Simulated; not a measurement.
# TaSe2 (P1): convergence with k mesh

Aim: find how far k mesh must go before the results for TaSe2 settle, at r2SCAN. This setting moves, with any that are tied to it; all else stays.

Everything below comes from runs of the program. Logs are shortened: lines on timing, memory, paths and dates and some standing lists are left out, and cuts for length are marked.

## 1. The cell of the first run

The typed cell holds 3 atoms: a = 7.031 Å, b = 7.031 Å, c = 7.031 Å, α = 28.59°, β = 28.59°, γ = 28.59°.

The cell comes from a database or a generator and needn't be the stable form of this composition.

The cell isn't the ideal one: atoms moved at random, drawn with an rms of 0.05 Å.

## 2. With k mesh 3 × 3 × 3

Contents of input.yaml:

```yaml
crystal:
  lattice:
    - [1.7359040624, 1.0022246777, 6.73926787]
    - [-1.7359040624, 1.0022246777, 6.73926787]
    - [0.0, -2.0044493554, 6.73926787]
  atoms:
    - { symbol: Ta, position: [1.009054, 1.012188, 0.982339] }
    - { symbol: Se, position: [0.576349, 0.590494, 0.588706] }
    - { symbol: Se, position: [0.756191, 0.753365, 0.734904] }
hamiltonian:
  xc: r2scan
  pseudopotentials: { kind: paw }
kpoints:
  mp_grid: { grid: [3, 3, 3] }
scf:
  occupations: { method: fermi_dirac, width: 0.1 }
output:
  forces: true
  stress: true
  eigenvalues: true
```

Potentials or basis: built-in PAW.

Command:

```bash
$ dft run input.yaml --threads 2 --pin off --max-ram 5632MiB --backend cpu --events-out ev --progress --plain --runs-dir out
```

It took 9.9 s on 2 threads of Intel Xeon at 2.50GHz (Skylake/Cascade Lake), shared host; peak memory 0.5 GiB.

What came out:

```
Free energy            : -20903.4109 eV
Pressure               : 0.6 GPa
Largest force          : 0.669 eV/Å
Band gap on the k mesh : none (metal or under the smearing width)
```

## 3. With k mesh 4 × 4 × 4

input.yaml: that of step 2 with these lines changed.

```diff
@@ -13,3 +13,3 @@
 kpoints:
-  mp_grid: { grid: [3, 3, 3] }
+  mp_grid: { grid: [4, 4, 4] }
 scf:
```

Potentials or basis: built-in PAW.

Command:

```bash
$ dft run input.yaml --threads 2 --pin off --max-ram 5632MiB --backend cpu --events-out ev --progress --plain --runs-dir out
```

Run time: 16 s. Hardware: 2 threads of Intel Xeon at 2.50GHz (Skylake/Cascade Lake), shared host; peak memory 0.53 GiB.

What came out:

* Free energy: -20903.3246 eV
* Pressure: 0.9 GPa
* Largest force: 0.689 eV/Å
* Band gap on the k mesh: none (metal or under the smearing width)

## 4. With k mesh 5 × 5 × 5

input.yaml: that of step 3 with these lines changed.

```diff
@@ -13,3 +13,3 @@
 kpoints:
-  mp_grid: { grid: [4, 4, 4] }
+  mp_grid: { grid: [5, 5, 5] }
 scf:
```

Command:

```bash
$ dft run input.yaml --threads 2 --pin off --max-ram 5632MiB --backend cpu --events-out ev --progress --plain --runs-dir out
```

It took 22 s on 2 threads of Intel Xeon at 2.50GHz (Skylake/Cascade Lake), shared host; peak memory 0.56 GiB.

What came out:

```yaml
Free_energy: -20903.3862 eV
Pressure: 0.5 GPa
Largest_force: 0.737 eV/Å
Band_gap_on_the_k_mesh: none (metal or under the smearing width)
```

## 5. With k mesh 7 × 7 × 7

input.yaml: that of step 4 with these lines changed.

```diff
@@ -13,3 +13,3 @@
 kpoints:
-  mp_grid: { grid: [5, 5, 5] }
+  mp_grid: { grid: [7, 7, 7] }
 scf:
```

Command:

```bash
$ dft run input.yaml --threads 2 --pin off --max-ram 5632MiB --backend cpu --events-out ev --progress --plain --runs-dir out
```

Run time: 55 s. Hardware: 2 threads of Intel Xeon at 2.50GHz (Skylake/Cascade Lake), shared host; peak memory 0.7 GiB.

Results:

```yaml
Free_energy: -20903.3792 eV
Pressure: 0.6 GPa
Largest_force: 0.686 eV/Å
Band_gap_on_the_k_mesh: none (metal or under the smearing width)
```

## 6. With k mesh 8 × 8 × 8

input.yaml: that of step 5 with these lines changed.

```diff
@@ -13,3 +13,3 @@
 kpoints:
-  mp_grid: { grid: [7, 7, 7] }
+  mp_grid: { grid: [8, 8, 8] }
 scf:
```

Potentials or basis: built-in PAW.

Command:

```bash
$ dft run input.yaml --threads 2 --pin off --max-ram 5632MiB --backend cpu --events-out ev --progress --plain --runs-dir out
```

It took 78 s on 2 threads of Intel Xeon at 2.50GHz (Skylake/Cascade Lake), shared host; peak memory 0.83 GiB.

The run converged. Its results:

```
Free energy            : -20903.3746 eV
Pressure               : 0.6 GPa
Largest force          : 0.690 eV/Å
Band gap on the k mesh : none (metal or under the smearing width)
```

## 7. With k mesh 10 × 10 × 10

input.yaml: that of step 6 with these lines changed.

```diff
@@ -13,3 +13,3 @@
 kpoints:
-  mp_grid: { grid: [8, 8, 8] }
+  mp_grid: { grid: [10, 10, 10] }
 scf:
```

Command:

```bash
$ dft run input.yaml --threads 2 --pin off --max-ram 5632MiB --backend cpu --events-out ev --progress --plain --runs-dir out
```

It took 2.5 min on 2 threads of Intel Xeon at 2.50GHz (Skylake/Cascade Lake), shared host; peak memory 1.2 GiB.

Results (log left out):

```
Free energy            : -20903.3776 eV
Pressure               : 0.6 GPa
Largest force          : 0.695 eV/Å
Band gap on the k mesh : none (metal or under the smearing width)
```

## 8. With k mesh 12 × 12 × 12

input.yaml: that of step 7 with these lines changed.

```diff
@@ -13,3 +13,3 @@
 kpoints:
-  mp_grid: { grid: [10, 10, 10] }
+  mp_grid: { grid: [12, 12, 12] }
 scf:
```

Command:

```bash
$ dft run input.yaml --threads 2 --pin off --max-ram 5632MiB --backend cpu --events-out ev --progress --plain --runs-dir out
```

Run time: 4.2 min. Hardware: 2 threads of Intel Xeon at 2.50GHz (Skylake/Cascade Lake), shared host; peak memory 1.7 GiB.

Results (log left out):

- Free energy: -20903.3774 eV
- Pressure: 0.6 GPa
- Largest force: 0.697 eV/Å
- Band gap on the k mesh: none (metal or under the smearing width)

## 9. With k mesh 15 × 15 × 15

input.yaml: that of step 8 with these lines changed.

```diff
@@ -13,3 +13,3 @@
 kpoints:
-  mp_grid: { grid: [12, 12, 12] }
+  mp_grid: { grid: [15, 15, 15] }
 scf:
```

Potentials or basis: built-in PAW.

Command:

```bash
$ dft run input.yaml --threads 2 --pin off --max-ram 5632MiB --backend cpu --events-out ev --progress --plain --runs-dir out
```

Log:

```text
Warning: RAYON_NUM_THREADS=2 ignored (pool sized by the plan → 2); use --threads N
basis.fft_grid_basis auto: the FFT boxes are laid along the combinations [[1, 0, -1], [0, 1, -1], [0, 0, 1]] of the cell's own vectors, 3.472, 3.472 and 7.031 Å long. The dense box has 27×27×54 points. Along the cell's own vectors, as sized, it would have 54×54×54, 4.00 times as many. basis.fft_grid_basis: typed keeps the cell's own vectors: state it where this run's energies or levels are differenced outside the engine with another run's, or held beside a run that keeps those vectors.
Engine: dft, x86_64-unknown-linux-gnu
Pseudopotentials: kind: paw
Pseudopotential: Ta, paw, valence charge 13, recommended cutoff 500 eV (meta_gga), Ta.paw
Pseudopotential: Se, paw, valence charge 16, recommended cutoff 500 eV (meta_gga), Se.paw
Functional definition: r2SCAN
  parameter k0 = 0.174
  parameter k1 = 0.065
  parameter a1 = 4.9479
  exchange = r2scan_x(k0 = k0, k1 = k1, a1 = a1)
  correlation = r2scan_c
Crystal: 3 atoms, lattice volume = 70.348 Å³
Basis set: ecut = 500 eV, 1777 PW (Γ), FFT grids on a1−a3, a2−a3, a3, exchange–correlation on 108×108×216 points (64 copies of the dense FFT grid, shifted against one another)
Bands: 27, of which v1, the nominal top of the filled ones, is band 23 counted from 1 (22 counted from 0)
Symmetry: 1 space group operations
Space group: P1 (ITA 1), of the structure as read, at distance tolerance 4.1e-5 Å
k-points: 1688 of 3375 (time reversal used)
Non-local potential: Ta, projectors of the file, l = 0: 3, l = 1: 2, l = 2: 2, l = 3: 1
Non-local potential: Se, projectors of the file, l = 0: 2, l = 1: 2, l = 2: 3, l = 3: 1
PAW form: soft (Blöchl's): semilocal exchange-correlation on the pseudo side does not see the compensation charge
PAW frozen core: Ta, regenerated for the run's functional (the file was generated under x = pbe(κ = 0.804, μ = 0.2195149727645171), c = pbe(β = 0.06672455060314922))
PAW frozen core: Se, regenerated for the run's functional (the file was generated under x = pbe(κ = 0.804, μ = 0.2195149727645171), c = pbe(β = 0.06672455060314922))
PAW one-centre angular grid: Ta, 590 points (default); XC on 160 Gauss nodes
PAW one-centre angular grid: Se, 590 points (default); XC on 160 Gauss nodes
Initial density: superposition of atomic densities (neutral atoms: chi_scale 0, normalization atom), corrected by the library's trained network
Initial wavefunctions: pseudopotential atomic-orbital guess
Functional: x = r2scan, c = r2scan; τ floored in thin density (d = 2e-4 eV/Å³)
SCF iter   1: F=—  HF=-20903.341348 eV  |F-HF|=—  |Δ(HF+E_count)|=         —  Δρ=7.34e-3  dr2=1.03e-1  dr2_τ=2.42e-2  ethr=1.77e-3  ⟨swp⟩=5.8  Hψ=181083  notcnv=0
preconditioner: auto → LDOS  [metal: Δε(μ)=0.002 eV  Ē_g=8.834 eV  σ=0.100 eV  W_gap=0.00  n_scr=22 (ndim 8)  ℏωp=18.3 eV  f_vac=0.113  D(μ)=2.17/eV (n_scr^D=16)  β→1.0]
SCF iter   2: F=—  HF=-20903.377577 eV  |F-HF|=—  |Δ(HF+E_count)|=   3.62e-2  Δρ=3.35e-3  dr2=6.51e-3  dr2_τ=2.40e-3  ethr=2.28e-4  ⟨swp⟩=3.0  Hψ=98861  notcnv=0
SCF iter   3: F=—  HF=-20903.378230 eV  |F-HF|=—  |Δ(HF+E_count)|=   6.53e-4  Δρ=1.52e-3  dr2=4.96e-3  dr2_τ=3.96e-5  ethr=1.45e-5  ⟨swp⟩=2.0  Hψ=89150  notcnv=0
SCF iter   4: F=—  HF=-20903.377540 eV  |F-HF|=—  |Δ(HF+E_count)|=   6.90e-4  Δρ=5.92e-4  dr2=8.47e-4  dr2_τ=6.10e-6  ethr=1.10e-5  ⟨swp⟩=2.4  Hψ=82964  notcnv=0
SCF iter   5: F=—  HF=-20903.377480 eV  |F-HF|=—  |Δ(HF+E_count)|=   5.94e-5  Δρ=1.26e-4  dr2=1.86e-5  dr2_τ=8.80e-7  ethr=1.88e-6  ⟨swp⟩=2.0  Hψ=55614  notcnv=0
SCF iter   6: F=—  HF=-20903.377485 eV  |F-HF|=—  |Δ(HF+E_count)|=   4.70e-6  Δρ=4.64e-5  dr2=1.73e-6  dr2_τ=2.75e-8  ethr=4.13e-8  ⟨swp⟩=2.0  Hψ=73861  notcnv=0
SCF iter   7: F=—  HF=-20903.377488 eV  |F-HF|=—  |Δ(HF+E_count)|=   2.49e-6  Δρ=2.02e-5  dr2=4.79e-7  dr2_τ=3.47e-8  ethr=3.84e-9  ⟨swp⟩=2.0  Hψ=65282  notcnv=0
SCF iter   8: F=-20903.377488 eV  HF=-20903.377488 eV  |F-HF|=6.73e-9  |Δ(HF+E_count)|=   4.46e-8  Δρ=2.94e-6  dr2=5.29e-9  dr2_τ=5.52e-10  ethr=2.22e-10  ⟨swp⟩=3.0  Hψ=170824  notcnv=0
SCF 1 converged in 8 iterations: F = -20903.377488 eV  dr2 = 5.29e-9
SCF converged after 8 iterations
Free energy (F): -20903.377488 eV
Harris-Foulkes:  -20903.377488 eV  (|F-HF|=6.73e-9)
Internal energy: -20903.308416 eV  (E = F + TS)
E sigma→0 (E₀):  -20903.342952 eV
Entropy (-TS):   -0.069071 eV (-23.024 meV/atom)
Fermi energy:    10.008465 eV
--- Per-component energies (eV) ---
  E_band       = -959.533986
  E_kinetic    = 605.276891
  E_local      = -6104.685049  (includes V_loc(G=0)·N_el)
  E_nonlocal   = -1176.534251
  E_hartree    = 2917.791821
  E_xc         = -401.806170
  E_vxc        = -434.305035  (∫ρ·V_xc dr)
  E_paw        = -12272.707695  (= ΣΔE_a)
  E_vpaw       = 293.702229  (= ΣTr[D̂ρ^β])
  E_aug_tail   = -0.000327  (compensation charges beyond the density's cutoff)
  E_vtau       = 21.428520  (kinetic-family band-sum trace: ∫τ·v_τ [+ j·A + Jᵃ·Aᵃ] dr)
  E_ewald      = -4466.357816
  E_core_change = -4.285821  (= ΣΔE_core)
  E_smearing   = -0.069071  (= −TS)
  E_closure    = 0.000000  (closes the sum)
  Σ components = -20903.377488   (vs F -20903.377488, Δ=0.00e0)
--- Forces (eV/Å), atoms counted from 1 ---
  atom   1  Ta    -0.05843860    -0.53776371    -0.43813371
  atom   2  Se     0.11687944     0.38423348     0.03274820
  atom   3  Se    -0.05844136     0.15352983     0.40538564
  max |Σ_I F_I| component: 5.21e-7 eV/Å
--- Stress (GPa, compression-positive) ---
        0.788177       0.028268      -0.636223
        0.028268      -0.237801      -0.862136
       -0.636223      -0.862136       1.220739
  P = ⅓ Tr σ = 0.5904 GPa (5.904 kbar)
--- Band table (eV; the first three rows and the last of 1688) ---
  k-point 0: bands = ["-60.1059", "-38.1349", "-38.1342", "-38.1138", "-38.1105", "-38.1004", "-38.0583", "-38.0564", "-38.0346", "-38.0343", "-38.0228", "-25.9473", "-25.8878", "-25.8714", "-4.8510", "-3.3382", "3.8751", "7.6715", "7.7483", "8.6164", "8.9541", "9.3339", "10.5518", "12.9669", "13.3406", "13.4289", "13.5813"]
  k-point 1: bands = ["-60.1055", "-38.1348", "-38.1341", "-38.1138", "-38.1106", "-38.1004", "-38.0583", "-38.0563", "-38.0346", "-38.0343", "-38.0228", "-25.9454", "-25.8898", "-25.8803", "-4.7939", "-3.3164", "3.9520", "7.4653", "7.7954", "8.5189", "8.6581", "9.4241", "10.5507", "12.9340", "13.3054", "13.3478", "13.5231"]
  k-point 2: bands = ["-60.1045", "-38.1348", "-38.1338", "-38.1138", "-38.1107", "-38.1002", "-38.0582", "-38.0560", "-38.0347", "-38.0344", "-38.0227", "-25.9402", "-25.9054", "-25.8955", "-4.6283", "-3.2534", "4.1727", "6.9437", "7.9212", "8.0989", "8.2815", "9.3895", "10.4865", "12.7926", "13.1251", "13.2213", "13.8024"]
  k-point 1687: bands = ["-60.0977", "-38.1344", "-38.1319", "-38.1145", "-38.1109", "-38.0993", "-38.0570", "-38.0553", "-38.0351", "-38.0347", "-38.0215", "-26.0880", "-25.9215", "-25.9017", "-3.2210", "-2.8062", "4.0549", "5.4799", "6.0157", "7.1493", "8.4027", "8.8012", "9.5843", "13.1621", "13.5168", "14.3183", "14.8741"]
```

Run time: 8.1 min. Hardware: 2 threads of Intel Xeon at 2.50GHz (Skylake/Cascade Lake), shared host; peak memory 3 GiB.

Results:

```
Free energy            : -20903.3775 eV
Pressure               : 0.6 GPa
Largest force          : 0.696 eV/Å
Band gap on the k mesh : none (metal or under the smearing width)
```

## 10. Summary

```tsv
k mesh	energy less the tightest run, at zero smearing (meV/atom)	pressure (GPa)	largest force (eV/Å)	SCF cycles	CPU time (s)	peak memory (GiB)
3 × 3 × 3	-10.69	0.57	0.669	8	18	0.5
4 × 4 × 4	22.29	0.89	0.689	8	30	0.53
5 × 5 × 5	-4.96	0.53	0.737	7	43	0.56
7 × 7 × 7	-0.57	0.58	0.686	8	110	0.7
8 × 8 × 8	1.78	0.61	0.690	8	150	0.83
10 × 10 × 10	0.02	0.59	0.695	8	290	1.2
12 × 12 × 12	0.08	0.59	0.697	8	500	1.7
15 × 15 × 15	0.00	0.59	0.696	8	960	3
```

Against the tightest run, the energy stays within 1 meV/atom from 10 × 10 × 10 on; the pressure stays within 0.1 GPa from 5 × 5 × 5 on; the largest force stays within 0.005 eV/Å from 10 × 10 × 10 on. Meshes of other sizes hit other points, so gaps and Fermi surfaces needn't settle smoothly. The tightest run that finished is the yardstick and may itself not be fully converged.

Caveats: the PAW data sets come from PBE, with cores solved anew for the run's functional, which leaves a small shift of forces and pressure.
